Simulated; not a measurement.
The system is NbPd3.

```
Pd Nb
1.0
    -1.93500    1.93500    3.98000
     1.93500   -1.93500    3.98000
     1.93500    1.93500   -3.98000
Pd Nb
3 1
Direct
  0.50000 0.50000 0.00000
  0.25000 0.75000 0.50000
  0.75000 0.25000 0.50000
  0.00000 0.00000 0.00000
```

- Program: an electronic-structure code
- Task: relaxation of cell and atoms
- Functional: PBEsol
- Dispersion: D3(BJ)-ATM
- Potentials or basis: built-in PAW
- Cutoff: 420 eV (not typed: the program's choice for these potentials)
- k mesh: 10 × 10 × 10
- Occupations: fermi-dirac, width 0.05 eV
- Spin: no spin polarisation

At the start: volume 14.90 Å³/atom.

**Question.** How do energy, volume and symmetry change on relaxing?

**Answer.** It ends after 4 steps and the volume is 14.62 Å³/atom (-1.9 %); space group I4/mmm (No. 139, to 0.05 Å).

Step by step:
| step | energy change (eV) | largest force (eV/Å) | volume (Å³) |
| --- | --- | --- | --- |
| 1 | 0.0000 | 0.0000 | 59.61 |
| 2 | -0.0167 | 0.0000 | 58.53 |
| 3 | -0.0168 | 0.0000 | 58.47 |
| 4 | -0.0164 | 0.0000 | 58.47 |

Final structure:
```xyz
4
Lattice="-1.9238 1.9238 3.9494 1.9238 -1.9238 3.9494 1.9238 1.9238 -3.9494" Properties=species:S:1:pos:R:3 pbc="T T T"
Pd    0.0000    0.0000    3.9494
Pd    1.9238    0.0000    1.9747
Pd    0.0000    1.9238    1.9747
Nb    0.0000    0.0000    0.0000
```

Caveat: the plane-wave basis is chosen anew once the cell has moved, so the energies of steps on either side of that aren't comparable; pairwise dispersion overbinds metals, which lowers pressure and volume; the PAW data sets come from PBE, with cores solved anew for the run's functional, which leaves a small shift of forces and pressure.

Run time: the run behind this (4 atoms in its input) took 10 s on 2 threads of AMD EPYC 9R45 (Zen 5), with a peak memory of 0.57 GiB. Launch command: `dft run input.yaml --threads 2 --pin off --max-ram 5632MiB --backend cpu --events-out ev --progress --plain --runs-dir out`. The host was shared, so the time is rough. The program was a development build.
